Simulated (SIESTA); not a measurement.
Here is a SIESTA 5.4.2 calculation.

The input CuO.fdf:

```
SystemName                      CuO
SystemLabel                     CuO
NumberOfSpecies                 2
NumberOfAtoms                   4
%block ChemicalSpeciesLabel
  1  29 Cu
  2   8 O
%endblock ChemicalSpeciesLabel

LatticeConstant                 1.0 Ang
%block LatticeVectors
     1.9909680000    -2.1535500000     0.0000000000
     1.9909680000     2.1535500000     0.0000000000
     0.0000000000     0.0000000000     5.1559280000
%endblock LatticeVectors
AtomicCoordinatesFormat         Fractional
%block AtomicCoordinatesAndAtomicSpecies
     0.5013910000    -0.0079200000    -0.0030990000  1  Cu
    -0.0018270000     0.4886990000     0.4935820000  1  Cu
     0.4942690000     0.5071840000     0.2521270000  2  O
     0.5085040000     0.5004420000     0.7413450000  2  O
%endblock AtomicCoordinatesAndAtomicSpecies

%block kgrid.MonkhorstPack
    9   0   0  0.0
    0   9   0  0.0
    0   0   5  0.0
%endblock kgrid.MonkhorstPack
XC.Functional                   GGA
XC.Authors                      PBE
PAO.BasisSize                   DZP
PAO.EnergyShift                 0.003 Ry
Mesh.Cutoff                     800 Ry
OccupationFunction              FD
ElectronicTemperature           0.05 eV
MaxSCFIterations                120
SCF.MustConverge                false
SCF.Mixer.Method                Pulay
SCF.Mixer.Weight                0.25
SCF.Mixer.History               8
SCF.DM.Tolerance                5.0e-05
SCF.H.Tolerance                 1.0e-03 eV
WriteForces                     true
Charge.Mulliken                 end
%block PAO.Basis
  Cu 5
  n=3 0 2
    2.369 0.000
  n=4 0 2
    7.268 0.000
  n=3 1 2
    2.657 0.000
  n=4 1 1
    7.268
  n=3 2 2
    4.927 0.000
%endblock PAO.Basis
```

Potentials or basis: PseudoDojo 0.4 standard (PBE files), DZP (energy shift 0.003 Ry; two zetas on semicore shells).

Launch:

```console
$ siesta < CuO.fdf > CuO.out 2>&1
```

Task: What does it give for the pressure?

Result: 3.1 GPa.

Task: Estimate the largest force.

Result: 0.676 eV/Å.

Task: Predict the band gap on the k mesh.

Result: None (metal or under the smearing width).

Stress tensor (GPa, compression positive):
```
 2.79 -1.17 -1.15
-1.17  2.26  0.46
-1.15  0.46  4.23
```

Caveat: short orbitals over semicore shells can move pressures by several GPa; the basis of atomic orbitals isn't converged, which shifts pressures, moduli and gaps; the run has no spin polarisation; semilocal functionals often make such compounds metallic where correlation or magnetic order opens a gap, which also shifts bond lengths.

Time and hardware: the PBE single point behind this (4 atoms in its input) took 61 s of wall time on one thread of Arm Neoverse V1. The host was shared with other jobs, which can slow a run.
